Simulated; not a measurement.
**AgF: a single-point run**

The task is a single-point run on AgF. The structure is shown as the input types it.

Computed with an electronic-structure code (density functional or hybrid calculation with the settings of its input, plane waves (as first typed), unless a step's input says otherwise).

1 further run of the same task is left out (it didn't finish).

## Step 1: The starting structure

Symmetry: Fm-3m, No. 225, cubic system. The conventional cell has a = 4.885 Å, b = 4.885 Å, c = 4.885 Å, α = 90.00°, β = 90.00°, γ = 90.00°. Ag (site symmetry m-3m) has 6 F at 2.44 Å as nearest neighbours. F (site symmetry m-3m) is surrounded by 6 Ag at 2.44 Å.

Structure file:

```cif
data_structure
_symmetry_space_group_name_H-M 'Fm-3m'
_symmetry_Int_Tables_number 225
_cell_length_a 4.8852
_cell_length_b 4.8852
_cell_length_c 4.8852
_cell_angle_alpha 90.000
_cell_angle_beta 90.000
_cell_angle_gamma 90.000
_cell_volume 116.59
loop_
_atom_site_label
_atom_site_type_symbol
_atom_site_symmetry_multiplicity
_atom_site_Wyckoff_symbol
_atom_site_fract_x
_atom_site_fract_y
_atom_site_fract_z
_atom_site_occupancy
Ag1 Ag 4 a 0.00000 0.00000 0.00000 1
F1 F 4 b 0.50000 0.00000 0.00000 1
```

## Step 2: The run

input.yaml

```yaml
crystal:
  lattice:
    - [0.0, 2.4426225265, 2.4426225265]
    - [2.4426225265, 0.0, 2.4426225265]
    - [2.4426225265, 2.4426225265, 0.0]
  atoms:
    - { symbol: Ag, position: [0.0, 0.0, 0.0] }
    - { symbol: F, position: [0.5, 0.5, 0.5] }
kpoints:
  mp_grid: { grid: [6, 6, 6] }
hamiltonian:
  xc: r2scan
scf:
  occupations: { method: fermi_dirac, width: 0.02 }
  n_extra_bands: 4
  convergence: { dr2_threshold: 1.0 }
  max_iter: 91
output:
  forces: true
  stress: true
  eigenvalues: true
```

Launch:

```
$ dft run input.yaml --threads 4 --pin off --max-ram 3686MiB --backend cpu --events-out ev --progress --plain --runs-dir out
```

**Question.** How will this run end, and is anything wrong with its input?

The program finished normally, with warnings (force scf threshold loose, stress scf threshold loose). Its log warns: «scf.convergence.dr2_threshold = 1e0 eV is looser than this run's default, which is 1e-7 eV or tighter. The error in the forces grows as the threshold's square root ...»

The threshold asked is loose, but the program put off the close and ended at dr2 = 2.0e-7, so little accuracy was lost here.

Run again and compare: delete scf.convergence.dr2_threshold (the default then holds).

Time and hardware: of two timed runs behind this (inputs of 2 atoms), the shorter took 0.83 s of wall time and the longer 0.86 s, on 4 threads (processor not recorded). Among them: r2SCAN single point, 0.83 s. The program was a development build.
